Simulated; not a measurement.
# Calculated with an electronic-structure code: YAu, vacancy hop by nudged elastic band

Input:

```yaml
crystal:
  lattice:
    - [7.233516, 0.0, 0.0]
    - [0.0, 7.233516, 0.0]
    - [0.0, 0.0, 7.233516]
  atoms:
    - { symbol: Au, position: [-0.00299104, -0.00363563, -0.0033912] }
    - { symbol: Au, position: [0.00156275, 0.00016679, 0.49996725] }
    - { symbol: "Y", position: [0.2520643, 0.2526708, 0.74853188] }
    - { symbol: Au, position: [-0.00065786, 0.49738157, -0.0026606] }
    - { symbol: "Y", position: [0.25089721, 0.75036314, 0.25152341] }
    - { symbol: Au, position: [-0.00325219, 0.50108065, 0.49739253] }
    - { symbol: "Y", position: [0.25384979, 0.74859712, 0.75352001] }
    - { symbol: Au, position: [0.50133009, -0.00373687, 0.00056097] }
    - { symbol: "Y", position: [0.74590459, 0.24622608, 0.24882594] }
    - { symbol: Au, position: [0.50248268, 0.00499448, 0.50119747] }
    - { symbol: "Y", position: [0.75532541, 0.24937641, 0.74947924] }
    - { symbol: Au, position: [0.50356698, 0.5020095, 0.00012458] }
    - { symbol: "Y", position: [0.74657158, 0.7536611, 0.25245502] }
    - { symbol: Au, position: [0.49862373, 0.4947288, 0.50039254] }
    - { symbol: "Y", position: [0.75739266, 0.75309678, 0.74830432] }
kpoints:
  mp_grid: { grid: [2, 2, 2] }
magnetization:
  spin_polarized: false
scf:
  occupations: { method: fermi_dirac, width: 0.05 }
hamiltonian:
  pseudopotentials: { kind: paw }
  xc: pbe
basis:
  ecutwfc: 420
neb:
  images: 3
  relax_end_points: true
  climbing: true
  f_tol: 0.05
  max_iterations: 40
  order_check: false
  final_atoms:
    - { symbol: Au, position: [-0.00299104, -0.00363563, -0.0033912] }
    - { symbol: Au, position: [0.00156275, 0.00016679, 0.49996725] }
    - { symbol: "Y", position: [0.2515663, 0.25067673, 0.25195732] }
    - { symbol: Au, position: [-0.00065786, 0.49738157, -0.0026606] }
    - { symbol: "Y", position: [0.25089721, 0.75036314, 0.25152341] }
    - { symbol: Au, position: [-0.00325219, 0.50108065, 0.49739253] }
    - { symbol: "Y", position: [0.25384979, 0.74859712, 0.75352001] }
    - { symbol: Au, position: [0.50133009, -0.00373687, 0.00056097] }
    - { symbol: "Y", position: [0.74590459, 0.24622608, 0.24882594] }
    - { symbol: Au, position: [0.50248268, 0.00499448, 0.50119747] }
    - { symbol: "Y", position: [0.75532541, 0.24937641, 0.74947924] }
    - { symbol: Au, position: [0.50356698, 0.5020095, 0.00012458] }
    - { symbol: "Y", position: [0.74657158, 0.7536611, 0.25245502] }
    - { symbol: Au, position: [0.49862373, 0.4947288, 0.50039254] }
    - { symbol: "Y", position: [0.75739266, 0.75309678, 0.74830432] }
```

Launch command:

```bash
dft run input.yaml --threads 4 --pin off --max-ram 8192MiB --backend cpu --events-out ev --progress --plain --runs-dir out
```

Origin of the cell: a database entry, scaled a little.

The cell is 2×2×2 cells of YAu with one Y taken out; atom 3 (Y) hops into the empty site, 3.59 Å away before the end points are relaxed. All atoms were shaken by about 0.02 Å first.

Output (shortened):

```
SCF iter   1: F=—  HF=-132147.474847 eV  Δρ=4.00e-3  dr2=2.44e-1  defer=16
SCF iter   2: F=—  HF=-132147.456704 eV  Δρ=2.98e-3  dr2=9.20e-2  defer=30
SCF iter   3: F=—  HF=-132147.444703 eV  Δρ=9.75e-4  dr2=1.40e-2  defer=30
[… 3 lines left out …]
SCF iter   7: F=—  HF=-132147.441547 eV  Δρ=2.87e-5  dr2=6.82e-6  defer=29
SCF iter   8: F=—  HF=-132147.441546 eV  Δρ=9.36e-6  dr2=8.54e-7  defer=29
SCF iter   9: F=-132147.441546 eV  HF=-132147.441546 eV  Δρ=3.49e-6  dr2=7.21e-8
NEB iter   1: max|band force component| = 1.228e0 eV/Å  barrier→ = 1.4535 eV  barrier← = 1.4534 eV  Δτ_max = 0.2000 Å  (52 SCF iters)
NEB iter   2: max|band force component| = 8.264e-1 eV/Å  barrier→ = 0.6434 eV  barrier← = 0.6433 eV  Δτ_max = 0.0652 Å  (34 SCF iters)
NEB iter   3: max|band force component| = 1.387e-1 eV/Å  barrier→ = 0.5247 eV  barrier← = 0.5246 eV  CI = image 2  Δτ_max = 0.0508 Å  (29 SCF iters)
NEB iter   4: max|band force component| = 5.845e-2 eV/Å  barrier→ = 0.4997 eV  barrier← = 0.4996 eV  CI = image 2  Δτ_max = 0.0351 Å  (26 SCF iters)
NEB iter   5: max|band force component| = 2.301e-2 eV/Å  barrier→ = 0.4933 eV  barrier← = 0.4932 eV  CI = image 2  Δτ_max = 0.0000 Å  (26 SCF iters)
--- NEB band (5 images, 5 band iterations, 167 SCF iterations, 44 more in tests of the images' electronic states and relaxations of end points) ---
  forward barrier  = 0.493308 eV
  backward barrier = 0.493202 eV
  lagrangian_above_aufbau_ev (what the smearing adds, to first order; not taken off the barriers): saddle image -0.045799 eV, end points -0.041712 and -0.043002 eV
  climbing image's point = of an order that was not read
  energies are F+E_penalty+E_count in eV, relative to image 0
  image     s (Å)  Δ vs image 0  max|band force component| (eV/Å)
      0    0.0000      0.000000                                 —
      1    0.9682      0.275114                          2.069e-2
  *   2    1.9365      0.493308                          2.301e-2
      3    2.9014      0.277307                          1.973e-2
      4    3.8663      0.000106                                 —
```

The converged band:

| image | path over all atoms (Å) | ΔF (eV) | Y x | y | z (Å) |
| --- | --- | --- | --- | --- | --- |
| 0 | 0.00 | 0.000 | 1.81 | 1.81 | 5.43 |
| 1 | 0.97 | 0.275 | 1.81 | 1.81 | 4.59 |
| 2 | 1.94 | 0.493 | 1.81 | 1.81 | 3.62 |
| 3 | 2.90 | 0.277 | 1.81 | 1.81 | 2.65 |
| 4 | 3.87 | 0.000 | 1.81 | 1.81 | 1.81 |

Relaxed start, forces in eV/Å:

```xyz
15
Lattice="7.234 0.000 0.000 0.000 7.234 0.000 0.000 0.000 7.234" Properties=species:S:1:pos:R:3:forces:R:3 pbc="T T T" image=0
Au   -0.063   -0.071   -0.070   -0.007   -0.006   -0.006
Au   -0.061   -0.068    3.683   -0.005   -0.007    0.006
Y     1.814    1.807    5.430    0.002    0.000   -0.006
Au   -0.063    3.685   -0.071   -0.008    0.007   -0.005
Y     1.814    5.422    1.806    0.001    0.003    0.001
Au   -0.061    3.682    3.682   -0.005    0.006    0.008
Y     1.815    5.424    5.423    0.001    0.000    0.000
Au    3.692   -0.072   -0.069    0.006   -0.005   -0.006
Y     5.432    1.807    1.806   -0.001   -0.002    0.001
Au    3.689   -0.067    3.682    0.006   -0.008    0.007
Y     5.431    1.807    5.424    0.000   -0.004   -0.001
Au    3.692    3.685   -0.070    0.007    0.006   -0.007
Y     5.431    5.423    1.807   -0.001    0.002   -0.001
Au    3.689    3.681    3.683    0.007    0.007    0.007
Y     5.432    5.424    5.421   -0.004    0.001    0.000
```

Highest image (2), forces in eV/Å:

```xyz
15
Lattice="7.234 0.000 0.000 0.000 7.234 0.000 0.000 0.000 7.234" Properties=species:S:1:pos:R:3:forces:R:3 pbc="T T T" image=2
Au    0.051    0.043   -0.001    0.006    0.006    0.000
Au   -0.242   -0.250    3.616    0.004    0.004    0.000
Y     1.814    1.806    3.616    0.000    0.000    0.000
Au    0.051    3.570   -0.001    0.006   -0.006    0.000
Y     1.814    5.423    1.812    0.000    0.000   -0.001
Au   -0.242    3.863    3.616    0.004   -0.004    0.000
Y     1.814    5.423    5.420    0.000    0.000    0.001
Au    3.578    0.043   -0.001   -0.006    0.006    0.000
Y     5.431    1.806    1.812    0.000    0.000   -0.001
Au    3.871   -0.250    3.616   -0.004    0.004    0.000
Y     5.431    1.806    5.420    0.000    0.000    0.001
Au    3.578    3.570   -0.001   -0.006   -0.006    0.000
Y     5.431    5.423    1.618    0.000    0.000    0.023
Au    3.871    3.863    3.616   -0.004   -0.004    0.000
Y     5.431    5.423    5.613    0.000    0.000   -0.023
```

Relaxed end, forces in eV/Å:

```xyz
15
Lattice="7.234 0.000 0.000 0.000 7.234 0.000 0.000 0.000 7.234" Properties=species:S:1:pos:R:3:forces:R:3 pbc="T T T" image=4
Au   -0.067   -0.076    0.072    0.009    0.009   -0.009
Au   -0.066   -0.075    3.544    0.009    0.009    0.009
Y     1.814    1.806    1.806    0.000    0.000    0.001
Au   -0.067    3.688    0.073    0.009   -0.010   -0.009
Y     1.814    5.423    1.808    0.000    0.000    0.000
Au   -0.066    3.687    3.543    0.009   -0.009    0.009
Y     1.814    5.422    5.425    0.000    0.000    0.000
Au    3.695   -0.075    0.071   -0.009    0.009   -0.009
Y     5.431    1.806    1.808    0.000    0.000    0.000
Au    3.694   -0.074    3.545   -0.009    0.009    0.009
Y     5.433    1.806    5.425   -0.001    0.000    0.000
Au    3.696    3.687    0.072   -0.009   -0.009   -0.009
Y     5.430    5.423    1.809    0.000    0.000   -0.001
Au    3.695    3.686    3.545   -0.009   -0.009    0.009
Y     5.431    5.423    5.425    0.000    0.000    0.000
```

Barrier of this path: 0.49 eV forwards, 0.49 eV backwards, after 5 band iterations.

Caveats: no moments, though an odd count or open d shells may carry them; no spin-orbit coupling, though heavy elements are present; the k mesh is coarse if the cell is a metal; a small cell with a neutral vacancy and no spin, whose shape can make like sites unlike; the cell is held at a rescaled volume, and strain moves barriers; the hop was drawn among near neighbours and need not be the easiest path; few images and a loose tolerance, and neither the top nor the ends were tested for their order.

Time: 3.4 min on 4 threads of Arm Neoverse V1 (shared host), peak memory 2.1 GiB, from the program's own first density.
